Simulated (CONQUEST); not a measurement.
The system is SnTe.

```xyz
4
Lattice="4.4560 0.0000 0.0000 0.0000 4.4560 0.0000 0.0000 0.0000 6.3017" Properties=species:S:1:pos:R:3 pbc="T T T"
Te    0.0000    0.0000    3.1509
Te    2.2280    2.2280    0.0000
Sn    0.0000    0.0000    0.0000
Sn    2.2280    2.2280    3.1509
```

| Item | Value |
| --- | --- |
| Program | CONQUEST 1.3 |
| Task | single point |
| Functional | PBE |
| Potentials or basis | PseudoDojo NC PBE, DZ, grid cutoff 120 Ha |
| k mesh | 6 × 6 × 4 |
| Occupations | fermi-dirac, width 0.05 eV |
| Spin | no spin polarisation |

On this cell: pressure 4.6 GPa; largest force zero by symmetry; band gap on the k mesh none (metal or under the smearing width).

The same run follows on a disturbed copy (atoms moved at random, drawn with an rms of 0.05 Å):

```
CELL_PARAMETERS angstrom
4.45597 0.00000 0.00000
0.00000 4.45597 0.00000
0.00000 0.00000 6.30170
ATOMIC_POSITIONS crystal
Te 0.00817 0.00814 0.50228
Te 0.50818 0.50814 0.00228
Sn 0.49335 0.50671 0.49688
Sn 0.99335 0.00671 0.99688
```

Q: What changes?

A: The energy (extrapolated to zero smearing) moves by +1.1 meV/atom; pressure 4.8 GPa; largest force 0.091 eV/Å; band gap on the k mesh 0.07 eV.

Forces on the atoms (eV/Å):
```
Te  -0.063  0.003 -0.038
Te  -0.063  0.003 -0.038
Sn   0.076  0.004  0.050
Sn   0.076  0.004  0.050
```

The forces don't sum to zero, so they hold noise of the program's grid.

Caveats: the atomic basis is small; the basis of atomic orbitals isn't converged, which shifts pressures, moduli and gaps; the run breaks the cell's symmetry a little (some runs); the box holds several primitive cells, so bands are folded and the points are those of the box's own zone (some runs); spin-orbit coupling is left out, which moves the levels of the heavy elements (some runs).

A k mesh can miss the band edges.

Run times: of two timed runs behind this (PBE single point), the shorter needed 45 s of wall time and the longer 46 s, on one thread of Intel Xeon Platinum 8259CL (Skylake/Cascade Lake). Launch command: `Conquest`. The hosts were shared, so the times are rough.
